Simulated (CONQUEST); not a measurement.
This CONQUEST 1.3 run on ScCo needs a look.

The input Conquest_input:

```
IO.Title ScCo
IO.Coordinates coords.dat
IO.FractionalAtomicCoords T
IO.Iprint 2
IO.Iprint_init 1
General.NumberOfSpecies 2
General.PseudopotentialType hamann
AtomMove.TypeOfRun static
AtomMove.FullStress T
Grid.GridCutoff 150
DM.SolutionMethod diagon
Diag.MPMesh T
Diag.GammaCentred T
Diag.MPMeshX 7
Diag.MPMeshY 7
Diag.MPMeshZ 7
Diag.kT 0.00099223
minE.SCTolerance 1e-6
SC.MaxIters 60
IO.AtomChargeOutput T
Spin.SpinPolarised T
Spin.FixSpin F
SC.LinearMixingFactor 0.3
SC.MaxPulay 8
%block ChemicalSpeciesLabel
1 58.930 Co
2 44.960 Sc
%endblock
```

coords.dat

```
    3.3878485501     0.0000000000     0.0000000000
    0.0000000000     3.3878485501     0.0000000000
    0.0000000000     0.0000000000     3.3878485501
2
  0.0000000000   0.0000000000   0.0000000000 1 T T T
  0.5000000000   0.5000000000   0.5000000000 2 T T T
```

Potentials or basis: PseudoDojo NC PBE, DZP, grid cutoff 150 Ha.

Run with:

```bash
$ Conquest
```

Output:

```text
Simulation cell dimensions:     3.3878 a0 x     3.3878 a0 x     3.3878 a0

      Atomic coordinates (a0)
         Atom         X         Y         Z  Species
            1    0.0000    0.0000    0.0000        1
            2    1.6939    1.6939    1.6939        2

         Monkhorst-Pack mesh:   7 x   7 x   7 gamma-centred
        This calculation includes non-local pseudopotentials,
         with a maximum core radius of      8.11966410

    Job title: ScCo
    Job to be run: static calculation

    Ground state search:
      Support functions represented with PAO basis
      1:1 PAO to SF mapping
      Spin-polarised electrons; population difference free
      Solving for the K matrix using diagonalisation
```

Task: Diagnose the run.

Result: The run was cut off at its time limit. The input holds a flaw that was put in on purpose: lattice in angstrom read as bohr (coords.dat = angstrom).

The PBE single point behind this was stopped at its time limit after 2.5 min of wall time on one thread of Intel Xeon Platinum 8175M (Skylake/Cascade Lake). The host was shared with other jobs, which can slow a run.
